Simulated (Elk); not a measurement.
# Ge (P6_3/mmc) in Elk: bands dos with TB-mBJ

Aim: the bands dos of Ge with TB-mBJ.

Everything below comes from runs of Elk 11.2.3 (patched build). Logs are shortened: lines on timing, memory, paths and dates and some standing lists are left out, and cuts for length are marked.

## 1. The structure

It takes space group P6_3/mmc (No. 194, hexagonal). Conventional cell: a = 3.998 Å, b = 3.998 Å, c = 6.599 Å, α = 90.00°, β = 90.00°, γ = 120.00°. Around Ge (site symmetry 3m) lie 4 Ge at 2.45 to 2.47 Å.

This isn't the form of Ge at room conditions, which is diamond.

## 2. Bands dos, TB-mBJ

Contents of elk.in:

```
tasks
  0
  21
  10

xctype
  100 208 12

rgkmax
  8.0

gmaxvr
  14.0

lmaxapw
  10

lmaxo
  10

nrmtscf
  1.5

nempty
  8

epsengy
  1e-05

maxscl
  120

stype
  3

swidth
  0.001837466

mixtype
  1

beta0
  0.15

metagga
  .true.

wplot
  200 100 1
  -0.6 0.5

plot1d
  8 80
  0.0 0.0 0.0
  0.5 0.0 0.0
  0.3333333333 0.3333333333 0.0
  0.0 0.0 0.0
  0.0 0.0 0.5
  0.5 0.0 0.5
  0.3333333333 0.3333333333 0.5
  0.0 0.0 0.5

sppath
  './'

avec
  7.55434240314 0.00000000000 0.00000000000
  -3.77717120166 6.54225243013 0.00000000000
  0.00000000000 0.00000000000 12.47101691839

atoms
  1
  'Ge.in'
  4
  0.3333333333 0.6666666667 0.9370987500   0.000 0.000 0.000
  0.6666666667 0.3333333333 0.4370987500   0.000 0.000 0.000
  0.3333333333 0.6666666667 0.5629012500   0.000 0.000 0.000
  0.6666666667 0.3333333333 0.0629012500   0.000 0.000 0.000

ngridk
  8 8 4
```

Contents of Ge.in:

```
 'Ge'                                       : spsymb
 'germanium'                                : spname
  -32.0000                                  : spzn
   132414.6196                              : spmass
  0.353553E-06    2.2100    46.1060    500    : rminsp, rmt, rmaxsp, nrmt
  12                                        : nstsp
   1   0   1   2.00000  T                   : nsp, lsp, ksp, occsp, spcore
   2   0   1   2.00000  T
   2   1   1   2.00000  T
   2   1   2   4.00000  T
   3   0   1   2.00000  T
   3   1   1   2.00000  T
   3   1   2   4.00000  T
   3   2   2   4.00000  F
   3   2   3   6.00000  F
   4   0   1   2.00000  F
   4   1   1   1.00000  F
   4   1   2   1.00000  F
   1                                        : apword
    0.1500   0  F                           : apwe0, apwdm, apwve
   0                                        : nlx
   5                                        : nlorb
   0   2                                    : lorbl, lorbord
    0.1500   0  F                           : lorbe0, lorbdm, lorbve
    0.1500   1  F
   1   2                                    : lorbl, lorbord
    0.1500   0  F                           : lorbe0, lorbdm, lorbve
    0.1500   1  F
   2   2                                    : lorbl, lorbord
    0.1500   0  F                           : lorbe0, lorbdm, lorbve
    0.1500   1  F
   2   2                                    : lorbl, lorbord
    0.1500   0  F                           : lorbe0, lorbdm, lorbve
   -1.0759   0  T
   0   2                                    : lorbl, lorbord
    0.1500   0  F                           : lorbe0, lorbdm, lorbve
   -0.4380   0  T
```

Potentials or basis: APW+lo.

Command:

```
$ OMP_NUM_THREADS=8 elk
```

INFO.OUT:

```text
┌─────────────────────────┐
│ Elk code version 11.2.3 │
└─────────────────────────┘

All units are atomic (Hartree, Bohr, etc.)

┌─────────────────────────────────────────────────┐
│ Ground-state run starting from atomic densities │
└─────────────────────────────────────────────────┘

Lattice vectors :
   7.554342403       0.000000000       0.000000000
  -3.777171202       6.542252430       0.000000000
   0.000000000       0.000000000       12.47101692

Reciprocal lattice vectors :
  0.8317316018      0.4802004642      -0.000000000
   0.000000000      0.9604009283       0.000000000
   0.000000000      -0.000000000      0.5038230121

Unit cell volume      :    616.3477729
Brillouin zone volume :   0.4024517072

Muffin-tin inner radius fraction :   0.1000000000E-01

Nuclei treated as point charges

Species : 1 (Ge)
 parameters loaded from : Ge.in
 name : germanium
 nuclear charge    :   -32.00000000
 electronic charge :    32.00000000
 atomic mass :    132414.6196
 muffin-tin radius :    2.210000000
 number of radial points in muffin-tin :   1497
 inner part over the whole radius :   0.9996030466E-02
 number on inner part of muffin-tin    :    983
 approximate nuclear radius :   0.7637961215E-04
 number of mesh points to nuclear radius :    351
 atomic positions (lattice), magnetic fields (Cartesian) :
  1 :   0.33333333  0.16666667  0.43709875    0.00000000  0.00000000  0.00000000
  2 :  -0.33333333 -0.16666667 -0.06290125    0.00000000  0.00000000  0.00000000
  3 :   0.33333333  0.16666667  0.06290125    0.00000000  0.00000000  0.00000000
  4 :  -0.33333333 -0.16666667 -0.43709875    0.00000000  0.00000000  0.00000000

Total number of atoms per unit cell :    4
Total muffin-tin volume :    180.8528769
 ratio of muffin-tin to unit cell volume :   0.2934266738

Spin treatment :
 spin-unpolarised

Number of Bravais lattice symmetries :   24
Number of crystal symmetries         :   24
Crystal has inversion symmetry
Real symmetric eigensolver will be used

k-point grid :      8     8     4
k-point offset :    0.000000000       0.000000000       0.000000000
k-point set is reduced with full crystal symmetry group
Total number of k-points :       30

Muffin-tin radius times maximum |G+k| :    8.000000000
 using average radius
Maximum |G+k| for APW functions       :    3.619909502
Maximum (1/2)|G+k|²                   :    6.551872402
Maximum |G| for potential and density :    16.00000000
Constant for pseudocharge density :    9
 order of it for each species :   16
 order of it for pair densities of each species (exact exchange by exxq0 0: 20) :   13
Radial integration step length :    1

G-vector grid sizes :     40    40    64
Number of G-vectors :    42621

Maximum angular momentum used for
 APW functions            :   10
 outer part of muffin-tin :   10
 inner part of muffin-tin :    2

Total nuclear charge    :   -128.0000000
Total core charge       :    72.00000000
Total valence charge    :    56.00000000
Total excess charge     :    0.000000000
Total electronic charge :    128.0000000

Effective Wigner radius, rₛ :    1.047552387

Number of empty states         :     32
Total number of valence states :     61
Total number of core states    :     72

Third-order local-orbitals added for an l without core states : T
Total number of local-orbitals :     80

Using Libxc version 7.0.0
Exchange-correlation functional :    100   208    12
 mgga_x_tb09; lda_c_pw
 gradient requirement :    6
 meta-GGA
 potential-only functional

Smearing type :    3
 Fermi-Dirac
Smearing width :   0.1837466000E-02
Effective electronic temperature (K) :    580.2258717

Mixing type :    1
 Adaptive linear mixing

Kohn-Sham potential initialised from atomic data

┌──────────────────────────────┐
│ Self-consistent loop started │
└──────────────────────────────┘

┌─────────────────┐
│ Loop number : 1 │
└─────────────────┘

Energies :
 Fermi                       :    -0.38037931013373
 sum of occupied eigenvalues :     -5195.6434275346
 electron kinetic            :      8781.4776976115
 core electron kinetic       :      8014.6269665151
 Coulomb                     :     -17021.576733952
 Coulomb potential           :     -13074.396638954
 nuclear-nuclear             :     -1027.5123571044
 electron-nuclear            :     -18929.958657856
 Madelung                    :     -10484.378414475
 xc potential                :     -902.72448619215
 exchange                    :      0.0000000000000
 correlation                 :      0.0000000000000
 electron entropic           :    -0.12461624802078E-03
 total energy                :     -8240.0991609572

Density of states at Fermi energy :    10.54673889
 (states/Hartree/unit cell)

Estimated indirect band gap :   0.1220048263E-02
 from k-point 11 to k-point 1
Estimated direct band gap   :   0.5809924431E-02
 at k-point 1

Charges :
 core                        :    72.00000000
 valence                     :    56.00000000
 interstitial                :    4.179282499
 muffin-tins (core leakage)
  species : 1 (Ge)
   atom 1                    :    30.95517938     (  0.2575764857E-03)
   atom 2                    :    30.95517938     (  0.2575764857E-03)
   atom 3                    :    30.95517938     (  0.2575764857E-03)
   atom 4                    :    30.95517938     (  0.2575764857E-03)
 total in muffin-tins        :    123.8207175
 total calculated charge     :    127.9989779
 total charge                :    128.0000000
 error                       :   0.1022092917E-02

Tran-Blaha '09 constant c :    1.374393386

┌─────────────────┐
│ Loop number : 2 │
└─────────────────┘

Energies :
 Fermi                       :    -0.11197412935827
 sum of occupied eigenvalues :     -5004.9970495945
 electron kinetic            :      8626.7059510833
 core electron kinetic       :      7962.4249623107
 Coulomb                     :     -16814.482595313
 Coulomb potential           :     -13047.617058245
 nuclear-nuclear             :     -1027.5123571044
 electron-nuclear            :     -18544.604655962
 Madelung                    :     -10290.674066190
 xc potential                :     -584.08594243284
 exchange                    :      0.0000000000000
 correlation                 :      0.0000000000000
 electron entropic           :    -0.66915522849585E-04
 total energy                :     -8187.7767111450

Density of states at Fermi energy :    5.440182818
 (states/Hartree/unit cell)

Estimated indirect band gap :   0.5276779553E-02
 from k-point 1 to k-point 11
Estimated direct band gap   :   0.5653645937E-02
 at k-point 1

Charges :
 core                        :    72.00000000
 valence                     :    56.00000000
 interstitial                :    5.840626779
 muffin-tins (core leakage)
  species : 1 (Ge)
   atom 1                    :    30.53984331     (  0.6040726449E-03)
   atom 2                    :    30.53984331     (  0.6040726449E-03)
   atom 3                    :    30.53984331     (  0.6040726449E-03)
   atom 4                    :    30.53984331     (  0.6040726449E-03)
 total in muffin-tins        :    122.1593732
 total calculated charge     :    127.9975891
 total charge                :    128.0000000
 error                       :   0.2410922984E-02

Tran-Blaha '09 constant c :    1.282068916

RMS change in Kohn-Sham potential (target) :    205.0217941     (   1000000.000    )
Absolute change in total energy (target)   :    52.32244981     (  0.1000000000E-05)

[... 19 loops left out; their totals and residuals stand in TOTENERGY.OUT and RMSDVS.OUT ...]

┌──────────────────┐
│ Loop number : 22 │
└──────────────────┘

Energies :
 Fermi                       :     0.22211740043349
 sum of occupied eigenvalues :     -4848.2670084612
 electron kinetic            :      8582.5532471153
 core electron kinetic       :      7955.9670670196
 Coulomb                     :     -16659.381398660
 Coulomb potential           :     -12998.527415570
 nuclear-nuclear             :     -1027.5123571044
 electron-nuclear            :     -18285.369950707
 Madelung                    :     -10160.117690875
 xc potential                :     -432.29284000668
 exchange                    :      0.0000000000000
 correlation                 :      0.0000000000000
 electron entropic           :    -0.19968533296824E-05
 total energy                :     -8076.8281535419

Density of states at Fermi energy :   0.9868533423E-01
 (states/Hartree/unit cell)

Estimated indirect band gap :   0.1768670384E-01
 from k-point 1 to k-point 1
Estimated direct band gap   :   0.1768670384E-01
 at k-point 1

Charges :
 core                        :    72.00000000
 valence                     :    56.00000000
 interstitial                :    7.628904876
 muffin-tins (core leakage)
  species : 1 (Ge)
   atom 1                    :    30.09277378     (  0.8886499507E-03)
   atom 2                    :    30.09277378     (  0.8886499507E-03)
   atom 3                    :    30.09277378     (  0.8886499507E-03)
   atom 4                    :    30.09277378     (  0.8886499507E-03)
 total in muffin-tins        :    120.3710951
 total calculated charge     :    127.9964469
 total charge                :    128.0000000
 error                       :   0.3553121611E-02

Tran-Blaha '09 constant c :    1.212106082

RMS change in Kohn-Sham potential (target) :   0.5391337872E-03 (   1000000.000    )
Absolute change in total energy (target)   :   0.6214268069E-06 (  0.1000000000E-05)

Convergence targets achieved

┌──────────────────┐
│ Loop number : 23 │
└──────────────────┘

Energies :
 Fermi                       :     0.22211740044098
 sum of occupied eigenvalues :     -4848.2670083706
 electron kinetic            :      8582.5532470328
 core electron kinetic       :      7955.9670669409
 Coulomb                     :     -16659.381398556
 Coulomb potential           :     -12998.527415477
 nuclear-nuclear             :     -1027.5123571044
 electron-nuclear            :     -18285.369950591
 Madelung                    :     -10160.117690817
 xc potential                :     -432.29283992681
 exchange                    :      0.0000000000000
 correlation                 :      0.0000000000000
 electron entropic           :    -0.19968533447259E-05
 total energy                :     -8076.8281535198

Density of states at Fermi energy :   0.9868533512E-01
 (states/Hartree/unit cell)

Estimated indirect band gap :   0.1768670381E-01
 from k-point 1 to k-point 1
Estimated direct band gap   :   0.1768670381E-01
 at k-point 1

Charges :
 core                        :    72.00000000
 valence                     :    56.00000000
 interstitial                :    7.628904876
 muffin-tins (core leakage)
  species : 1 (Ge)
   atom 1                    :    30.09277378     (  0.8886499510E-03)
   atom 2                    :    30.09277378     (  0.8886499510E-03)
   atom 3                    :    30.09277378     (  0.8886499510E-03)
   atom 4                    :    30.09277378     (  0.8886499510E-03)
 total in muffin-tins        :    120.3710951
 total calculated charge     :    127.9964469
 total charge                :    128.0000000
 error                       :   0.3553121612E-02

Tran-Blaha '09 constant c :    1.212106082

┌──────────────────────────────┐
│ Self-consistent loop stopped │
└──────────────────────────────┘

Warning : core states of species 1 leak from the muffin-tin :   0.8886499510E-03

Wrote STATE.OUT
```

Run time: 1.7 min. Hardware: 8 threads of AMD EPYC 9R45 (Zen 5), shared host; peak memory 1.5 GiB.

Results:

- Band gap on the k mesh: 0.48 eV, direct
- Band gap along the path: 0.48 eV, direct

Levels at the corners of the path, in eV from the valence-band top:
| point | band 25 | band 26 | band 27 | band 28 | band 29 | band 30 | band 31 | band 32 |
| --- | --- | --- | --- | --- | --- | --- | --- | --- |
| Γ | -1.55 | -0.28 | 0.00 | 0.00 | 0.48 | 0.86 | 2.48 | 2.48 |
| M | -4.50 | -3.08 | -2.75 | -1.51 | 0.94 | 2.13 | 3.84 | 3.90 |
| K | -4.87 | -3.42 | -3.42 | -3.18 | 1.84 | 5.03 | 5.03 | 5.51 |
| Γ | -1.55 | -0.28 | 0.00 | 0.00 | 0.48 | 0.86 | 2.48 | 2.48 |
| A | -0.93 | -0.93 | -0.93 | -0.93 | 1.24 | 1.24 | 3.56 | 3.56 |
| L | -2.53 | -2.53 | -2.44 | -2.44 | 0.99 | 0.99 | 2.39 | 2.39 |
| H | -4.19 | -4.19 | -2.07 | -2.07 | 1.66 | 1.66 | 4.45 | 4.45 |
| A | -0.93 | -0.93 | -0.93 | -0.93 | 1.24 | 1.24 | 3.56 | 3.56 |

States per cell in windows of 1 eV (zero at the valence-band top; states under -8 eV left out):
| from (eV) | total | Ge2_p | Ge3_p | Ge1_p | Ge4_p | Ge1_s | Ge4_s |
| --- | --- | --- | --- | --- | --- | --- | --- |
| -8.0 | 1.39 | 0.05 | 0.05 | 0.05 | 0.05 | 0.15 | 0.15 |
| -7.0 | 1.13 | 0.05 | 0.05 | 0.05 | 0.05 | 0.12 | 0.12 |
| -6.0 | 0.50 | 0.02 | 0.02 | 0.02 | 0.02 | 0.05 | 0.05 |
| -5.0 | 1.10 | 0.09 | 0.09 | 0.09 | 0.09 | 0.03 | 0.03 |
| -4.0 | 2.27 | 0.23 | 0.23 | 0.23 | 0.23 | 0.03 | 0.03 |
| -3.0 | 3.34 | 0.38 | 0.38 | 0.37 | 0.37 | 0.02 | 0.02 |
| -2.0 | 1.54 | 0.19 | 0.19 | 0.19 | 0.19 | 0.00 | 0.00 |
| -1.0 | 0.35 | 0.04 | 0.04 | 0.04 | 0.04 | 0.00 | 0.00 |
| 0.0 | 0.07 | 0.00 | 0.00 | 0.00 | 0.00 | 0.00 | 0.00 |
| 1.0 | 1.87 | 0.09 | 0.09 | 0.09 | 0.09 | 0.09 | 0.09 |
| 2.0 | 2.13 | 0.12 | 0.12 | 0.12 | 0.12 | 0.09 | 0.09 |
| 3.0 | 3.26 | 0.21 | 0.21 | 0.21 | 0.21 | 0.06 | 0.06 |
| 4.0 | 2.21 | 0.16 | 0.16 | 0.16 | 0.16 | 0.03 | 0.03 |
| 5.0 | 2.20 | 0.16 | 0.16 | 0.16 | 0.16 | 0.03 | 0.03 |
| 6.0 | 2.26 | 0.15 | 0.15 | 0.16 | 0.16 | 0.03 | 0.03 |
| 7.0 | 2.24 | 0.12 | 0.12 | 0.12 | 0.12 | 0.02 | 0.02 |

Caveat: this is a model potential without an energy functional, so only levels have meaning; some core charge leaks from the spheres.
